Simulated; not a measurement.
# Cs2KYF6: reading a single point

```yaml
crystal:
  lattice:
    - [0.00000, 4.74298, 4.74298]
    - [4.74298, 0.00000, 4.74298]
    - [4.74298, 4.74298, 0.00000]
  atoms:
    - { symbol: F, position: [0.77500, 0.22500, 0.22500] }
    - { symbol: F, position: [0.22500, 0.77500, 0.22500] }
    - { symbol: F, position: [0.22500, 0.77500, 0.77500] }
    - { symbol: F, position: [0.77500, 0.22500, 0.77500] }
    - { symbol: F, position: [0.22500, 0.22500, 0.77500] }
    - { symbol: F, position: [0.77500, 0.77500, 0.22500] }
    - { symbol: K, position: [0.50000, 0.50000, 0.50000] }
    - { symbol: Y, position: [0.00000, 0.00000, 0.00000] }
    - { symbol: Cs, position: [0.25000, 0.25000, 0.25000] }
    - { symbol: Cs, position: [0.75000, 0.75000, 0.75000] }
```

Method: PBE, no spin polarisation; PAW, plane waves to 420 eV, 5×5×5 Γ-centred mesh, fermi-dirac occupations (width 0.1 eV), atoms fixed.

**Electronic structure.** The gap is 6.66 eV, direct at the points sampled.
**Stress.** The pressure is 2.5 GPa (compression positive), so with the atoms held at these fractions the cell would first expand.
**Band edges.** Within 0.7 eV of the edges, the states project mainly on F p (97 %) below the gap and on Cs s (62 %) and K s (12 %) above it.
**Forces.** The largest is on F1 (and as large on other atoms): 0.68 eV/Å, components (0.68, 0.00, 0.00). It makes 180° with the line to a nearest neighbour, Y8 at 2.13 Å, pointing away from it.

Origin: a database entry at a rescaled volume.

Time and hardware: the run behind this (10 atoms in its input) took 64 s of wall time on one thread (processor not recorded). The program was a development build.
